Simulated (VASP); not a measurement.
# HfO2 (Fm-3m) in VASP: settings compared

Aim: see how the results for HfO2 move with the level of theory and the settings. Levels: PBEsol, revPBE+D3(BJ)+U. Tasks: density of states, phonons.

Program: VASP 6.6.1. These are calculated values, not measurements. Logs are shortened: lines on timing, memory, paths and dates and some standing lists are left out, and cuts for length are marked.

### Step 1. Starting point

Symmetry: Fm-3m, No. 225, cubic system. Conventional cell: a = 5.115 Å, b = 5.115 Å, c = 5.115 Å, α = 90.00°, β = 90.00°, γ = 90.00°. Hf (site symmetry m-3m) is surrounded by 8 O at 2.21 Å. O (site symmetry -43m) is surrounded by 4 Hf at 2.21 Å.

Measurements of this composition are mostly on another form, of space group No. 14.

### Step 2. Density of states, PBEsol (cell strained at random at fixed volume)

POSCAR

```
HfO2
1.0
   -0.0569280000      2.5427220000      2.5671030000
    2.5686050000     -0.0041550000      2.5143310000
    2.5790340000      2.5003780000     -0.0145840000
Hf O
1 2
Direct
    0.0000000000      0.0000000000      0.0000000000
    0.7500000000      0.7500000000      0.7500000000
    0.2500000000      0.2500000000      0.2500000000
```

INCAR.step1

```
SYSTEM = HfO2
  PREC = Accurate
  ENCUT = 520
  EDIFF = 1E-7
  ISMEAR = 0
  SIGMA = 0.01
  LREAL = .FALSE.
  LASPH = .TRUE.
  NELM = 100
  ALGO = Fast
  ISIF = 2
  LWAVE = .FALSE.
  LCHARG = .TRUE.
  LMAXMIX = 4
  GGA = PS
  NBANDS = 18
```

KPOINTS.step1

```
regular mesh
0
G
  7 7 7
  0 0 0
```

INCAR.step2

```
SYSTEM = HfO2
  PREC = Accurate
  ENCUT = 520
  EDIFF = 1E-7
  ISMEAR = -5
  SIGMA = 0.01
  LREAL = .FALSE.
  LASPH = .TRUE.
  NELM = 100
  ALGO = Fast
  ISIF = 2
  LWAVE = .FALSE.
  LCHARG = .FALSE.
  LMAXMIX = 4
  GGA = PS
  LORBIT = 11
  NBANDS = 18
  NEDOS = 1001
  ICHARG = 11
```

KPOINTS.step2

```
regular mesh
0
G
  11 11 11
  0 0 0
```

Potentials or basis: VASP PAW PBE potentials, release 64 (Hf_pv, O).

Started as:

```bash
$ cat potpaw_PBE.64/Hf_pv/POTCAR potpaw_PBE.64/O/POTCAR > POTCAR
$ cp INCAR.step1 INCAR
$ cp KPOINTS.step1 KPOINTS
$ mpirun -np 1 vasp_std > vasp.out
$ cp INCAR.step2 INCAR
$ cp KPOINTS.step2 KPOINTS
$ mpirun -np 1 vasp_std > vasp.out
```

OUTCAR:

```text
SYSTEM = HfO2
   PREC = Accurate
   ENCUT = 520
   EDIFF = 1E-7
   ISMEAR = -5
   LREAL = .FALSE.
   LASPH = .TRUE.
   NELM = 100
   ISIF = 2
   GGA = PS
   LORBIT = 11
   ICHARG = 11

 ion  position               nearest neighbor table
   1  0.000  0.000  0.000-   2 2.19   3 2.19   2 2.20   3 2.20   3 2.21   2 2.21   2 2.26   3 2.26

   2  0.750  0.750  0.750-   1 2.19   1 2.20   1 2.21   1 2.26
   3  0.250  0.250  0.250-   1 2.19   1 2.20   1 2.21   1 2.26

  LATTYP: Found a triclinic cell.
 ALAT       =     3.5921468802
 B/A-ratio  =     2.4617750828
 C/A-ratio  =     2.6399381745
 COS(alpha) =     0.0023147570
 COS(beta)  =     0.5674069891
 COS(gamma) =     0.8172242552

  Lattice vectors:

 A1 = (  -2.5790340000,  -2.5003780000,   0.0145840000)
 A2 = (  -5.2254250000,  -4.9625670000,   5.1251860000)
 A3 = (  -5.0802820000,  -2.5344120000,  -7.5957650000)

Analysis of symmetry for initial positions (statically):
=====================================================================
 Subroutine PRICEL returns:
 Original cell was already a primitive cell.

 Routine SETGRP: Setting up the symmetry group for a
 triclinic supercell.

 Subroutine GETGRP returns: Found  2 space group operations
 (whereof  2 operations were pure point group operations)
 out of a pool of  2 trial point group operations.

The static configuration has the point symmetry S_2 .

Analysis of symmetry for dynamics (positions and initial velocities):
=====================================================================
 Subroutine PRICEL returns:
 Original cell was already a primitive cell.

 Routine SETGRP: Setting up the symmetry group for a
 triclinic supercell.

 Subroutine GETGRP returns: Found  2 space group operations
 (whereof  2 operations were pure point group operations)
 out of a pool of  2 trial point group operations.

The dynamic configuration has the point symmetry S_2 .

 Subroutine INISYM returns: Found  2 space group operations
 (whereof  2 operations are pure point group operations),
 and found     1 'primitive' translations

----------------------------------------------------------------------------------------

                                     Primitive cell

  volume of cell :      33.4562

  direct lattice vectors                    reciprocal lattice vectors
    -0.056928000  2.542722000  2.567103000    -0.187908759  0.194941482  0.192287078
     2.568605000 -0.004155000  2.514331000     0.192962934 -0.197865005  0.200264927
     2.579034000  2.500378000 -0.014584000     0.191411657  0.201367903 -0.195210677

  length of vectors
[... 91 lines left out ...]
   NFREE  =      0    steps in history (QN), initial steepest desc. (CG)
   ISIF   =      2    stress and relaxation
   ISYM   =      2    0-nonsym 1-usesym 2-fastsym
   POTIM  = 0.5000    time-step for ionic-motion
   TEBEG  =    0.0;   TEEND  =   0.0 temperature during run
   PSTRESS=    0.0 pullay stress
   NELECT =      22.0000    total number of electrons
   NUPDOWN=      -1.0000    fix difference up-down
   EMIN   =  10.00;   EMAX   =-10.00  energy-range for DOS
   EFERMI =   0.00;   METHOD = LEGACY
   ISMEAR =    -5;   SIGMA  =   0.01  broadening in eV -4-tet -1-fermi 0-gaus
   EFERMI_NEDOS =   21; number of points for ismear=-14 and -15
   IALGO  =     68    algorithm
   IMIX   =      4    mixing-type and parameters
     AMIX     =   0.40;   BMIX     =  1.00
     AMIX_MAG =   1.60;   BMIX_MAG =  1.00
  volume/ion in A,a.u.               =      11.15        75.26
  Fermi-wavevector in a.u.,A,eV,Ry     =   1.423607  2.690227 27.574338  2.026657
  Thomas-Fermi vector in A             =   2.544186
   LORBIT       =     11    0 simple, 1 ext, 2 COOP (PROOUT), +10 PAW based schemes
   GGA     = PS    functional components
   LHFCALC =     F    Hartree Fock is set to
   AEXX    =    0.0000 exact exchange contribution
   IVDW    =     0    specifies the selected vdW correction
   LEPSILON=     F    determine dielectric tensor
   LRPA    =     F    only Hartree local field effects (RPA)
 non-spin polarized calculation
 RMM-DIIS sequential band-by-band and
 Fermi weights with tetrahedron method with Bloechl corrections
  energy-cutoff  :      520.00
  volume of cell :       33.46
 maximum number of plane-waves:       918

 number of electron      21.9999995 magnetization

 Free energy of the ion-electron system (eV)
  ---------------------------------------------------
  ext. energy  EPLUGINS =         0.00000000
  ---------------------------------------------------
  free energy    TOTEN  =       -31.52647414 eV

  energy without entropy =      -31.52647414  energy(sigma->0) =      -31.52647414

 E-fermi :   4.0459     XC(G=0): -11.9634

 val. band max:        4.0195394217   @ k =   0.4545  -0.0909   0.4545
 cond. band min:       7.4550578322   @ k =   0.0000   0.0000   0.0000
 fundamental gap:      3.4355184105
 Fermi energy:         4.0458880665

 k-point     1 :       0.0000    0.0000    0.0000
  band No.  band energies     occupation
      1     -25.8568      2.00000
      2     -25.8414      2.00000
      3     -25.8235      2.00000
      4     -14.6175      2.00000
      5     -11.6435      2.00000
      6      -1.3680      2.00000
[... 481 lines left out ...]
      5     -12.5495      2.00000
      6      -0.8912      2.00000
[... 10 lines left out ...]
     17      14.2599      0.00000
     18      16.0612      0.00000

 [... further k-points ...]
[... 5 lines left out ...]
  --------------------------------------------------------------------------------------
  -------------------------------------------------------------------------------------
  Total       -4.3939584     -1.5081345     -2.4039400      0.2462776     -0.1914910      0.3835697
  in kB     -210.4212596    -72.2227034   -115.1217265     11.7939296     -9.1702701     18.3686825
  external PRESSURE =    -132.5885632 kB  Pullay stress =       0.0000000 kB

 VOLUME and BASIS-vectors are now :
 -----------------------------------------------------------------------------
  energy-cutoff  :      520.00
  volume of cell :       33.46
      direct lattice vectors                 reciprocal lattice vectors
    -0.056928000  2.542722000  2.567103000    -0.187908759  0.194941482  0.192287078
     2.568605000 -0.004155000  2.514331000     0.192962934 -0.197865005  0.200264927
     2.579034000  2.500378000 -0.014584000     0.191411657  0.201367903 -0.195210677

 POSITION                                       TOTAL-FORCE (eV/Angst)
 -----------------------------------------------------------------------------------
      0.00000      0.00000      0.00000        -0.000000      0.000000     -0.000000
      3.81803      3.77921      3.80014         0.050653     -0.129004     -0.077447
      1.27268      1.25974      1.26671        -0.050653      0.129004      0.077447
 -----------------------------------------------------------------------------------
    total drift:                                0.000000      0.000000      0.000000

  FREE ENERGIE OF THE ION-ELECTRON SYSTEM (eV)
  ---------------------------------------------------
  free  energy   TOTEN  =       -31.5264741428 eV

  energy  without entropy=      -31.5264741428  energy(sigma->0) =      -31.52647414

 total charge

# of ion       s       p       d       tot
------------------------------------------
    1        0.289   6.552   1.340   8.180
    2        1.555   3.514   0.000   5.069
    3        1.555   3.514   0.000   5.069
--------------------------------------------------
tot          3.398  13.581   1.340  18.319
```

OUTCAR.step1:

```text
SYSTEM = HfO2
   PREC = Accurate
   ENCUT = 520
   EDIFF = 1E-7
   ISMEAR = 0
   LREAL = .FALSE.
   LASPH = .TRUE.
   NELM = 100
[... 735 lines left out ...]
      0.00000      0.00000      0.00000         0.000000     -0.000000     -0.000000
      3.81803      3.77921      3.80014         0.050651     -0.129011     -0.077450
      1.27268      1.25974      1.26671        -0.050651      0.129011      0.077450
 -----------------------------------------------------------------------------------
    total drift:                                0.000000      0.000000      0.000000

  FREE ENERGIE OF THE ION-ELECTRON SYSTEM (eV)
  ---------------------------------------------------
  free  energy   TOTEN  =       -31.5264671260 eV

  energy  without entropy=      -31.5264671260  energy(sigma->0) =      -31.52646713
```

It took 3.7 min on 1 thread of AMD EPYC 9R45 (Zen 5), shared host; peak memory 0.43 GiB.

Results:

```yaml
Valence_electrons_inside_the_program's_atomic_spheres: Hf 8.18; O 5.07
```

States per cell in windows of 1 eV (zero at the valence-band top; states under -8 eV left out):
```
from (eV)  total  Hf1_d  O2_p  O3_p  Hf1_p  Hf1_s  O2_s
     -8.0   0.00   0.00  0.00  0.00   0.00   0.00  0.00
     -7.0   0.13   0.01  0.03  0.03   0.00   0.01  0.00
     -6.0   1.11   0.15  0.25  0.25   0.04   0.06  0.00
     -5.0   2.95   0.44  0.74  0.74   0.14   0.08  0.01
     -4.0   1.88   0.19  0.52  0.52   0.11   0.06  0.01
     -3.0   1.88   0.16  0.57  0.57   0.11   0.02  0.01
     -2.0   2.85   0.23  0.95  0.95   0.15   0.01  0.01
     -1.0   1.23   0.05  0.45  0.45   0.04   0.00  0.00
      0.0   0.00   0.00  0.00  0.00   0.00   0.00  0.00
      1.0   0.00   0.00  0.00  0.00   0.00   0.00  0.00
      2.0   0.00   0.00  0.00  0.00   0.00   0.00  0.00
      3.0   0.38   0.23  0.02  0.02   0.00   0.01  0.00
      4.0   3.33   2.36  0.15  0.15   0.04   0.03  0.00
      5.0   0.32   0.24  0.01  0.01   0.00   0.00  0.00
      6.0   1.83   1.13  0.04  0.04   0.07   0.02  0.08
      7.0   1.58   1.03  0.10  0.10   0.05   0.01  0.04
```

Caveat: the PAW data sets were made with another functional, which shifts forces and pressure a little.

### Step 3. Phonons, revPBE+D3(BJ)+U

INCAR

```
  ALGO = Normal
  EDIFF = 1E-8
  ENCUT = 520
  GGA = RE
  IBRION = 6
  ISIF = 2
  ISMEAR = 0
  IVDW = 12
  LASPH = True
  LCHARG = False
  LDAU = True
  LDAUJ = 0 0
  LDAUL = 2 -1
  LDAUPRINT = 1
  LDAUTYPE = 2
  LDAUU = 1 0
  LMAXMIX = 4
  LREAL = False
  LWAVE = False
  NELM = 150
  NFREE = 2
  NSW = 1
  POTIM = 0.015
  PREC = Accurate
  SIGMA = 0.01
```

KPOINTS

```
k-points
0
Gamma
  8 8 8
```

POSCAR

```
HfO2
1.0
    0.0000000000      2.5575000000      2.5575000000
    2.5575000000      0.0000000000      2.5575000000
    2.5575000000      2.5575000000      0.0000000000
Hf O
1 2
Direct
    0.0000000000      0.0000000000      0.0000000000
    0.7500000000      0.7500000000      0.7500000000
    0.2500000000      0.2500000000      0.2500000000
```

Potentials or basis: VASP PAW PBE potentials, release 64 (Hf_pv, O).

Started as:

```bash
$ cat potpaw_PBE.64/Hf_pv/POTCAR potpaw_PBE.64/O/POTCAR > POTCAR
$ mpirun -np 1 vasp_std > vasp.out
```

OUTCAR:

```text
EDIFF = 1E-8
   ENCUT = 520
   GGA = RE
   IBRION = 6
   ISIF = 2
   ISMEAR = 0
   IVDW = 12
   LASPH = True
   LREAL = False
   NELM = 150
   NFREE = 2
   NSW = 1
   POTIM = 0.015
   PREC = Accurate
 IVDW          = 12

 ion  position               nearest neighbor table
   1  0.000  0.000  0.000-   2 2.21   2 2.21   2 2.21   2 2.21   3 2.21   3 2.21   3 2.21   3 2.21

   2  0.750  0.750  0.750-   1 2.21   1 2.21   1 2.21   1 2.21
   3  0.250  0.250  0.250-   1 2.21   1 2.21   1 2.21   1 2.21

  LATTYP: Found a face centered cubic cell.
 ALAT       =     5.1150000000

  Lattice vectors:

 A1 = (   0.0000000000,   2.5575000000,   2.5575000000)
 A2 = (   2.5575000000,   0.0000000000,   2.5575000000)
 A3 = (   2.5575000000,   2.5575000000,   0.0000000000)

Analysis of symmetry for initial positions (statically):
=====================================================================
 Subroutine PRICEL returns:
 Original cell was already a primitive cell.

 Routine SETGRP: Setting up the symmetry group for a
 face centered cubic supercell.

 Subroutine GETGRP returns: Found 48 space group operations
 (whereof 48 operations were pure point group operations)
 out of a pool of 48 trial point group operations.

The static configuration has the point symmetry O_h .

Analysis of symmetry for dynamics (positions and initial velocities):
=====================================================================
 Subroutine PRICEL returns:
 Original cell was already a primitive cell.

 Routine SETGRP: Setting up the symmetry group for a
 face centered cubic supercell.

 Subroutine GETGRP returns: Found 48 space group operations
 (whereof 48 operations were pure point group operations)
 out of a pool of 48 trial point group operations.

The dynamic configuration has the point symmetry O_h .

 Subroutine INISYM returns: Found 48 space group operations
 (whereof 48 operations are pure point group operations),
 and found     1 'primitive' translations

[... 362 lines left out ...]
 fundamental gap:      3.9365849941
 Fermi energy:         4.3026203854

 k-point     1 :       0.0000    0.0000    0.0000
  band No.  band energies     occupation
      1     -25.7974      2.00000
      2     -25.7946      2.00000
      3     -25.7915      2.00000
      4     -14.4068      2.00000
      5     -11.5198      2.00000
      6      -0.9088      2.00000
      7      -0.8924      2.00000
      8      -0.8750      2.00000
      9       3.6266      2.00000
     10       3.6346      2.00000
     11       3.6417      2.00000
     12       8.3341      0.00000
     13       8.3352      0.00000
     14       9.9172      0.00000
[... 401 lines left out ...]
      2     -25.9437      2.00000
      3     -25.8599      2.00000
      4     -12.8942      2.00000
      5     -12.3897      2.00000
      6      -0.4363      2.00000
      7      -0.1363      2.00000
      8       0.8530      2.00000
      9       2.0572      2.00000
     10       2.9087      2.00000
     11       3.0310      2.00000
     12       8.9808      0.00000
     13       9.3874      0.00000
     14      11.1364      0.00000
     15      12.2432      0.00000

 [... further k-points ...]

------------------------ aborting loop because EDIFF is reached ----------------------------------------

 Edisp (eV)   -1.30989

 E8    (eV) :    -0.9021
[... 26 lines left out ...]
  FREE ENERGIE OF THE ION-ELECTRON SYSTEM (eV)
  ---------------------------------------------------
  free  energy   TOTEN  =       -29.8395644317 eV

  energy  without entropy=      -29.8395644317  energy(sigma->0) =      -29.83956443

 INTERNAL STRAIN TENSORS FROM DISPLACED ATOMS
 ============================================

 INTERNAL STRAIN TENSOR FOR ION    1 for displacements in x,y,z  (eV/Angst):
          X           Y           Z          XY          YZ          ZX
  --------------------------------------------------------------------------------
  x     0.00000     0.00000     0.00000     0.00000     0.00000     0.00000
  y     0.00000     0.00000     0.00000     0.00000     0.00000     0.00000
  z     0.00000     0.00000     0.00000     0.00000     0.00000     0.00000

 INTERNAL STRAIN TENSOR FOR ION    3 for displacements in x,y,z  (eV/Angst):
          X           Y           Z          XY          YZ          ZX
  --------------------------------------------------------------------------------
  x     0.00000     0.00000     0.00000     0.00000    -6.24840     0.00000
  y     0.00000    -0.00000     0.00000     0.00000     0.00000    -6.24840
  z     0.00000     0.00000    -0.00000    -6.24840     0.00000     0.00000

 Eigenvectors and eigenvalues of the dynamical matrix
 ----------------------------------------------------

   1 f  =   16.800189 THz   105.558703 2PiTHz  560.393999 cm-1    69.479969 meV
             X         Y         Z           dx          dy          dz
      0.000000  0.000000  0.000000     0.000000   -0.000000    0.000000
      3.836250  3.836250  3.836250     0.705965   -0.040166   -0.000000
      1.278750  1.278750  1.278750    -0.705965    0.040166   -0.000000
[... 43 lines left out ...]
   9 f/i=    0.006222 THz     0.039096 2PiTHz    0.207553 cm-1     0.025733 meV
             X         Y         Z           dx          dy          dz
      0.000000  0.000000  0.000000     0.882907   -0.232755    0.116752
      3.836250  3.836250  3.836250     0.265002   -0.069861    0.035043
      1.278750  1.278750  1.278750     0.265002   -0.069861    0.035043

 ELASTIC MODULI CONTR FROM IONIC RELAXATION (kBar)
 Direction    XX          YY          ZZ          XY          YZ          ZX
 --------------------------------------------------------------------------------
 XX          -0.0000      0.0000      0.0000      0.0000      0.0000      0.0000
 YY           0.0000     -0.0000      0.0000      0.0000     -0.0000     -0.0000
 ZZ           0.0000      0.0000     -0.0000     -0.0000     -0.0000      0.0000
 XY           0.0000      0.0000     -0.0000   -202.3737     -0.0000      0.0000
 YZ           0.0000     -0.0000     -0.0000     -0.0000   -202.3737     -0.0000
 ZX           0.0000     -0.0000      0.0000      0.0000     -0.0000   -202.3737
 --------------------------------------------------------------------------------
```

OSZICAR:

```text
N       E                     dE             d eps       ncg     rms          rms(c)
DAV:   1     0.102192391941E+03    0.10219E+03   -0.13010E+04   870   0.145E+03
DAV:   2    -0.305849919511E+02   -0.13278E+03   -0.12887E+03  1073   0.322E+02
DAV:   3    -0.344639851050E+02   -0.38790E+01   -0.38755E+01  1129   0.542E+01
[... 47 lines left out ...]
DAV:   3    -0.285296809804E+02    0.63830E-03   -0.14941E-03  3410   0.376E-01    0.300E-01
DAV:   4    -0.285296753413E+02    0.56391E-05   -0.45079E-04  3970   0.184E-01    0.573E-02
DAV:   5    -0.285296759281E+02   -0.58682E-06   -0.26400E-05  3221   0.436E-02    0.214E-02
DAV:   6    -0.285296753015E+02    0.62662E-06   -0.40941E-06  3816   0.200E-02    0.896E-03
DAV:   7    -0.285296752694E+02    0.32144E-07   -0.81258E-07  3368   0.780E-03    0.219E-03
DAV:   8    -0.285296752778E+02   -0.84901E-08   -0.35127E-08  3774   0.183E-03
   5 F= -.29839564E+02 E0= -.29839564E+02  d E =-.342147E-26
```

It took 95 s on 1 thread of Intel Xeon Platinum 8488C (Sapphire Rapids), shared host; peak memory 0.23 GiB.

What came out:

```
Highest phonon frequency at Γ, LO-TO splitting left out : 560 cm⁻¹
Dispersion energy per atom                              : -0.437 eV
```

Phonon frequencies in cm⁻¹ (negative: imaginary):
```
              q point                    frequencies
(0.000, 0.000, 0.000)  0 0 0 232 232 232 560 560 560
```

Eigenvalues of the final occupation matrices:
```tsv
site	spin	trace	eigenvalues
site 1 d	1	0.66	0.06 0.06 0.18 0.18 0.18
site 1 d	2	0.66	0.06 0.06 0.18 0.18 0.18
```

Caveat: the atoms weren't relaxed first, which shifts response properties; the PAW data sets were made with another functional, which shifts forces and pressure a little.
